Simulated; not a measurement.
# TaCo$_{2}$ (Fd-3m) at 2 levels of theory

One geometry, relaxed with PBE; plane waves with PAW potentials, scalar-relativistic. Collinear spin, ending at 1.3 μB a primitive cell. Gaps are the least over mesh and band path; pressure is positive in compression.

```
CELL_PARAMETERS angstrom
0.00000 3.36262 3.36262
3.36262 0.00000 3.36262
3.36262 3.36262 0.00000
ATOMIC_POSITIONS crystal
Ta 0.00000 0.00000 0.00000
Ta 0.25000 0.25000 0.25000
Co 0.62500 0.62500 0.62500
Co 0.12500 0.62500 0.62500
Co 0.62500 0.62500 0.12500
Co 0.62500 0.12500 0.62500
```

```
level  cutoff (eV)    k mesh  gap (eV)  pressure (GPa)  largest moment (μB)
  PBE          420  10×10×10         0             0.0                 0.36
```

Question: What comes out on the same cell with r2SCAN?

Answer:
```tsv
level	cutoff (eV)	k mesh	gap (eV)	pressure (GPa)	largest moment (μB)
r2SCAN	500	10×10×10	0	3.0	1.50
```

The state reached may not be the lowest one. Spin-orbit coupling matters for the bands of heavy elements and is left out.

It was relaxed from a cell as deposited in COD.

Run times: 3 of the runs behind this (inputs of 6 atoms) needed 72 s to 2.1 min of wall time each, on one thread of Intel Xeon 6975P-C (Granite Rapids). For example: PBE cell relaxation, 72 s; r2SCAN single point, 2.1 min. This isn't a like-for-like benchmark. The hosts were shared, and the program was a development build.
